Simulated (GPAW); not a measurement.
# InGaP2 (R3m) in GPAW: single point with LDA

Aim: the single point of InGaP2 with LDA.

Program: GPAW 26.7.0. These are calculated values, not measurements. Logs are shortened: lines on timing, memory, paths and dates and some standing lists are left out, and cuts for length are marked. The log counts tension as positive stress, the text compression.

### 1 The structure

It takes space group R3m (No. 160, trigonal). The conventional cell has a = 4.055 Å, b = 4.055 Å, c = 19.903 Å, α = 90.00°, β = 90.00°, γ = 120.00°. In (site symmetry 3m) is surrounded by 4 P at 2.52 to 2.58 Å. Ga (site symmetry 3m) is surrounded by 4 P at 2.38 to 2.45 Å. P (site symmetry 3m) is surrounded by 3 Ga at 2.45 Å and 1 In at 2.58 Å. P (site symmetry 3m) is surrounded by 1 Ga at 2.38 Å and 3 In at 2.52 Å.

The cell comes from a database or a generator and needn't be the stable form of this composition.

### 2 Single point, LDA

run.py reads:

```python
from ase import Atoms
from ase.dft.bandgap import bandgap
from ase.io import write
from ase.units import GPa
from gpaw import GPAW, PW

atoms = Atoms(['In', 'Ga', 'P', 'P'],
              cell=[[2.0273717651, 1.1705036343, 6.6343427726],
                    [-2.0273717651, 1.1705036343, 6.6343427726],
                    [0.0, -2.3410072687, 6.6343427726]],
              scaled_positions=[[0.499753, 0.499753, 0.499753],
                                [0.999781, 0.999781, 0.999781],
                                [0.370042, 0.370042, 0.370042],
                                [0.880425, 0.880425, 0.880425]],
              pbc=True)

calc = GPAW(mode=PW(450),
            xc='LDA',
            kpts={'size': (6, 6, 6), 'gamma': True},
            occupations={'name': 'fermi-dirac', 'width': 0.05},
            nbands=25,
            maxiter=120,
            txt='gpaw.txt')
atoms.calc = calc
energy = atoms.get_potential_energy()
forces = atoms.get_forces()
stress = atoms.get_stress()
calc.write('gs.gpw')
write('result.traj', atoms)
print(f'Energy: {energy:.6f} eV')
print('Forces (eV/A):')
print(forces.round(4))
print('Stress (GPa):', (stress / GPa).round(3))
print('Fermi level:', round(calc.get_fermi_level(), 4), 'eV')
print(f'Gap: {bandgap(calc)[0]:.4f} eV, direct: {bandgap(calc, direct=True)[0]:.4f} eV')
```

Potentials or basis: the program's PAW data sets (release 1.2.1) made for this functional, pw.

Launch:

```bash
$ OMP_NUM_THREADS=1 python run.py
```

gpaw.txt:

```text
__  _  _
 | _ |_)|_||  |
 |__||  | ||/\| - 26.7.0

Input parameters:
  mode=PW(ecut=450.00000000000006),
  kpts=MonkhorstPack(size=(6, 6, 6), gamma=True),
  maxiter=120,
  nbands=25,
  occupations=Occupations(name='fermi-dirac', width=0.05),
  xc=XC(name='LDA')

Diagonalizing LCAO Hamiltonian
Converting LCAO to pw mode

       Ga

       P

       In

       P

Atoms  # Å, Bohr magnetons
|   | symbol |         x |         y |         z |    initial magnetic moments |
|---|--------|-----------|-----------|-----------|-----------------------------|
| 0 |     In | -0.000000 | -0.000000 |  9.946598 | ( 0.0000,  0.0000,  0.0000) |
| 1 |     Ga | -0.000000 | -0.000000 | 19.898670 | ( 0.0000,  0.0000,  0.0000) |
| 2 |      P | -0.000000 | -0.000000 |  7.364956 | ( 0.0000,  0.0000,  0.0000) |
| 3 |      P |  0.000000 | -0.000000 | 17.523124 | ( 0.0000,  0.0000,  0.0000) |

Unit cell  # Å
| periodic |         x |         y |        z |  lengths |    angles |
|----------|-----------|-----------|----------|----------|-----------|
|      yes |  2.027372 |  1.170504 | 6.634343 | 7.035255 | 33.497234 |
|      yes | -2.027372 |  1.170504 | 6.634343 | 7.035255 | 33.497234 |
|      yes |  0.000000 | -2.341007 | 6.634343 | 7.035255 | 33.497234 |

Number of symmetries: 6
Symmetry operations  # r_c * U_cc + t_c -> r_c
|   | kind |            matrix            |
|---|------|------------------------------|
| 0 |  E   |  1, 0, 0,  0, 1, 0,  0, 0, 1 |
| 1 |  σ   |  1, 0, 0,  0, 0, 1,  0, 1, 0 |
| 2 |  σ   |  0, 1, 0,  1, 0, 0,  0, 0, 1 |
| 3 |  C3  |  0, 1, 0,  0, 0, 1,  1, 0, 0 |
| 4 |  C3  |  0, 0, 1,  1, 0, 0,  0, 1, 0 |
| 5 |  σ   |  0, 0, 1,  0, 1, 0,  1, 0, 0 |

BZ-sampling:
  Number of BZ points: 216
  Number of IBZ points: 32

  Monkhorst-Pack size: [6, 6, 6]
  Monkhorst-Pack shift: [0.08333333333333333, 0.08333333333333333, 0.08333333333333333]

K-points  # in reciprocal-cell coordinates
|     |                                coordinates |     weight |
|-----|--------------------------------------------|------------|
|   0 | (  0.00000000,   0.00000000,   0.00000000) | 0.00462963 |
|   1 | (  0.16666667,   0.00000000,  -0.16666667) | 0.02777778 |
|   2 | (  0.16666667,   0.00000000,   0.00000000) | 0.02777778 |
|   3 | (  0.16666667,   0.16666667,  -0.16666667) | 0.02777778 |
|   4 | (  0.16666667,   0.16666667,   0.00000000) | 0.02777778 |
|   5 | (  0.16666667,   0.16666667,   0.16666667) | 0.00925926 |
|   6 | (  0.33333333,  -0.16666667,  -0.16666667) | 0.02777778 |
|   7 | (  0.33333333,   0.00000000,  -0.33333333) | 0.02777778 |
|   8 | (  0.33333333,   0.00000000,  -0.16666667) | 0.05555556 |
|   9 | (  0.33333333,   0.00000000,   0.00000000) | 0.02777778 |
| ... |                                            |            |
|  31 | (  0.50000000,   0.50000000,   0.50000000) | 0.00462963 |

Plane wave coefficients: 2064
Cutoff: 450.00000000000006 eV

Spin-components: 1 (collinear spins)
Bands:           25
Projectors:      21
Spin-degeneracy: 2
Datatype:        complex128

Parallelization:
  kpt:    1
  domain: 1
  band:   1

Density:
  Valence electrons: 26.0
  Components: 1
  Grid points: [35 35 35]
  Charge: 0.0  # |e|

Potential:
  Grid points: [35 35 35]

species:
  In:
    name:    Indium
    Z:       49.0
    valence: 13
    core:    36
    charge:  0.0  # [|e|]
    compensation charges:
      type: gauss
      rc: 0.36  # [Å]
      lmax: 2
    cutoffs:
      filter: 2.09  # [Å]
      core: 2.48  # [Å]
    projectors
    | kind |    occ | energy [eV] | rcut [Å] |
    |------|--------|-------------|----------|
    |   5s |  2.000 |      -8.474 |    1.185 |
    |   5p |  1.000 |      -2.700 |    1.244 |
    |   4d | 10.000 |     -18.723 |    1.148 |
    |    s |        |      18.738 |    1.185 |
    |    p |        |      24.512 |    1.244 |
    |    d |        |       8.489 |    1.148 |

    Using partial waves for In as LCAO basis

  Ga:
    name:    Gallium
    Z:       31.0
    valence: 3
    core:    28
    charge:  0.0  # [|e|]
    compensation charges:
      type: gauss
      rc: 0.37  # [Å]
      lmax: 2
    cutoffs:
      filter: 2.06  # [Å]
      core: 4.17  # [Å]
    projectors
    | kind |    occ | energy [eV] | rcut [Å] |
    |------|--------|-------------|----------|
    |   4s |  2.000 |      -9.167 |    1.164 |
    |   4p |  1.000 |      -2.734 |    1.164 |
    |    s |        |      18.045 |    1.164 |
    |    p |        |      24.478 |    1.164 |
    |    d |        |       0.000 |    1.164 |

    Using partial waves for Ga as LCAO basis

  P:
    name:    Phosphorus
    Z:       15.0
    valence: 5
    core:    10
    charge:  0.0  # [|e|]
    compensation charges:
      type: gauss
      rc: 0.30  # [Å]
      lmax: 2
    cutoffs:
      filter: 1.69  # [Å]
      core: 1.81  # [Å]
    projectors
    | kind |    occ | energy [eV] | rcut [Å] |
    |------|--------|-------------|----------|
    |   3s |  2.000 |     -14.015 |    0.953 |
    |   3p |  3.000 |      -5.596 |    0.953 |
    |    s |        |      13.197 |    0.953 |
    |    p |        |      21.615 |    0.953 |
    |    d |        |       0.000 |    0.953 |

    Using partial waves for P as LCAO basis

Reference energy: -231187.558139  # eV

eigensolver:
  PPCG
  Converge bands: occupied
  niter=2

density mixing:
  MSR1-Mixer
  Pratt-step length: 0.05
  Maximum mixing coefficient: 0.75
  Old densities: 10
  SVD Regularization: 0.005
  Good broyden scale: 1.0
  Trust region scale: 1.0
  Backstep threshold: 4.0
  History deletion threshold: 6.0
  Fourier metric: weight=20.0, sigma=0.015

occupation numbers:
  Fermi-Dirac:
    width: 0.0500  # eV

poisson solver:
  ecut: 3600.0000000000005  # eV

xc functional:
  name: None

convergence criteria:
- Maximum [total energy] change in last 3 cyles: 0.0005 eV / valence electron
- Maximum integral of absolute [dens]ity change: 0.0001 electrons / valence electron
- Maximum integral of absolute [eigenst]ate change: 4e-08 eV^2 / valence electron
maximum number of iterations: 120

SCF iterations
|iter     | |      energy | eigst |  dens |
|---------|-|-------------|-------|-------|
|iter:   1| |  -20.598054 | -0.32 |       |
|iter:   2| |  -20.485681 | -2.22 | -1.03 |
|iter:   3| |  -20.034275 | -1.83 | -1.07 |
|iter:   4| |  -20.022078 | -3.01 | -1.65 |
|iter:   5| |  -20.019449 | -3.57 | -2.15 |
|iter:   6| |  -20.018472c| -4.40 | -2.46 |
|iter:   7| |  -20.018487c| -5.90 | -3.10 |
|iter:   8| |  -20.018488c| -7.07 | -3.66 |
|iter:   9| |  -20.018488c| -7.47c| -4.42c|

Converged in 9 steps
Energy contributions relative to reference atoms: (reference = -231187.558139)

Energy contributions:
  Kinetic:          32.823447
  Coulomb:         -30.338156
  Zero:              0.186992
  External:          0.000000
  Xc:              -22.690691
  Entropy:          -0.000161
  Spinorbit:         0.000000
  ----------------------------
  Free energy:     -20.018569
  Extrapolated:    -20.018488

dipole moment: (-0.000000, -0.000000, 77.516909)  # |e|*Ang

Fermi level: 4.602
Eigenvalues  # (at kpt = [0.000, 0.000, 0.000])
| band index |      eig [eV] | occ [0-2] |
|------------|---------------|-----------|
|          0 |        -9.716 |     2.000 |
|        ... |               |           |
|          5 |        -7.442 |     2.000 |
|          6 |        -5.676 |     2.000 |
|          7 |        -1.783 |     2.000 |
|          8 |         3.201 |     2.000 |
|          9 |         3.201 |     2.000 |
|         10 |         4.180 |     2.000 |
|         11 |         4.382 |     1.976 |
|         12 |         4.382 |     1.976 |
|         13 |         4.770 |     0.067 |
|         14 |         5.801 |     0.000 |
|         15 |         8.098 |     0.000 |
|         16 |         8.098 |     0.000 |
|         17 |         8.154 |     0.000 |
|         18 |         9.071 |     0.000 |
|         19 |         9.071 |     0.000 |
|         20 |        11.690 |     0.000 |
|        ... |               |           |
|         24 |        14.122 |     0.000 |

Gap: 0.388 eV
Transition (v -> c):
  (s=0, k=0, n=12, [0.00, 0.00, 0.00]) -> (s=0, k=0, n=13, [0.00, 0.00, 0.00])
No difference between direct/indirect transitions

Forces  # eV/Ang
|       x |        y |        z |
|---------|----------|----------|
| 0.00000 |  0.00000 | -0.00319 |  # In   0
| 0.00000 | -0.00000 |  0.01635 |  # Ga   1
| 0.00000 | -0.00000 |  0.16728 |  # P    2
| 0.00000 |  0.00000 | -0.18018 |  # P    3

Stress tensor  # eV/Ang^3
|         x |         y |        z |
|-----------|-----------|----------|
|  0.028799 | -0.000000 | 0.000000 |
| -0.000000 |  0.028799 | 0.000000 |
|  0.000000 |  0.000000 | 0.029135 |

# Writing to gs.gpw (mode='')
```

It took 33 s on 1 thread of Intel Xeon 6975P-C (Granite Rapids), shared host; peak memory 0.22 GiB.

Results:

```yaml
Free_energy: -20.0186 eV
Pressure: -4.6 GPa
Largest_force: 0.180 eV/Å
Band_gap_on_the_k_mesh: 0.39 eV, direct
```

Forces in eV/Å, atoms in the order of the input:
```
In   0.000  0.000 -0.003
Ga   0.000  0.000  0.016
P    0.000  0.000  0.167
P    0.000  0.000 -0.180
```

Caveat: the cutoff is short for stress and forces, so pressures can be off by a GPa or more; spin-orbit coupling is left out, which moves the levels of the heavy elements; the program warned that so skewed a cell can give wrong results.
